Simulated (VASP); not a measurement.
## CaSn: equation of state with PBE

CaSn:

```
CELL_PARAMETERS angstrom
2.41376 -5.75365 0.00000
2.41376 5.75365 0.00000
0.00000 0.00000 4.38321
ATOMIC_POSITIONS crystal
Sn 0.58435 0.41565 0.25000
Sn 0.41565 0.58435 0.75000
Ca 0.86669 0.13331 0.25000
Ca 0.13331 0.86669 0.75000
```

The cell is a database's computed one.

```json
{"Program": "VASP 6.6.1", "Task": "equation of state", "Functional": "PBE", "Potentials or basis": "VASP PAW PBE potentials, release 64 (Sn_d, Ca_sv)", "Cutoff": "520 eV", "k mesh": "6 × 6 × 6", "Occupations": "fermi-dirac, width 0.05 eV", "Spin": "no spin polarisation"}
```

```json
{"Equilibrium volume": "30.86 Å³/atom", "Bulk modulus at fixed shape and positions": "39 GPa", "Pressure derivative of the bulk modulus": "4.4"}
```

Energy against volume, from the lowest point:
```tsv
volume (Å³/atom)	energy (meV/atom)
28.611	22.75
29.219	11.60
29.828	4.34
30.437	0.60
31.046	0.00
31.654	2.24
32.263	7.03
```

All runs of the series together: 17 min on 1 thread of Intel(R) Xeon(R) 6975P-C (Granite Rapids), on a shared host.

Caveat: the cell was scaled at fixed shape and fractional positions, which overstates the stiffness of a crystal with free parameters, most of all of layers and chains.
